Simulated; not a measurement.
Runs of the program on TlI. It takes space group Pm-3m (No. 221, cubic). The conventional cell has a = 4.198 Å, b = 4.198 Å, c = 4.198 Å, α = 90.00°, β = 90.00°, γ = 90.00°. Around Tl (site symmetry m-3m) lie 8 I at 3.64 Å. I (site symmetry m-3m) is surrounded by 8 Tl at 3.64 Å.

| share of exact exchange | gap on the mesh (eV) | pressure (GPa) |
| --- | --- | --- |
| 0.5 | 4.66 | (b) |
| 0.4 | 4.38 | (a) |
| 0.05 | 3.29 | 1.1 |
| 0.25 | 3.96 | 0.9 |
| 0.2 | 3.80 | (c) |

Alike in all rows: task single point; level HSE06 form with a typed share of exact exchange; potentials or basis built-in PAW; no spin polarisation; cell as given; k mesh 3 × 3 × 3; cutoff (eV) 420; smearing fermi-dirac 0.05 eV; the mesh is coarse, so values aren't converged.

Question: Fill in the values left out.

Answer: (a) 0.8; (b) 0.7; (c) 1.0.

Caveats: all runs use coarse meshes; odd divisions of the mesh miss points on the zone boundary, where band edges often lie, so the gap on the mesh can be too wide; spin-orbit coupling is left out, which as a rule narrows the gap of such compounds by several tenths of an eV; the PAW data sets come from PBE, with cores solved anew for the run's functional, which leaves a small shift of forces and pressure; the thresholds are loose for stress.

A k mesh can miss the band edges, and the runs leave out spin-orbit coupling on I, Tl.

Cost: 5 timed runs behind this (inputs of 2 atoms) took 14 to 19 s of wall time each (median 15 s), on 2 threads of Intel Xeon at 2.7 GHz. Launch command: `dft run input.yaml --threads 2 --pin off --max-ram 5632MiB --backend cpu --events-out ev --progress --plain --runs-dir out`. The hosts were shared, so the times are rough. The program was a development build.
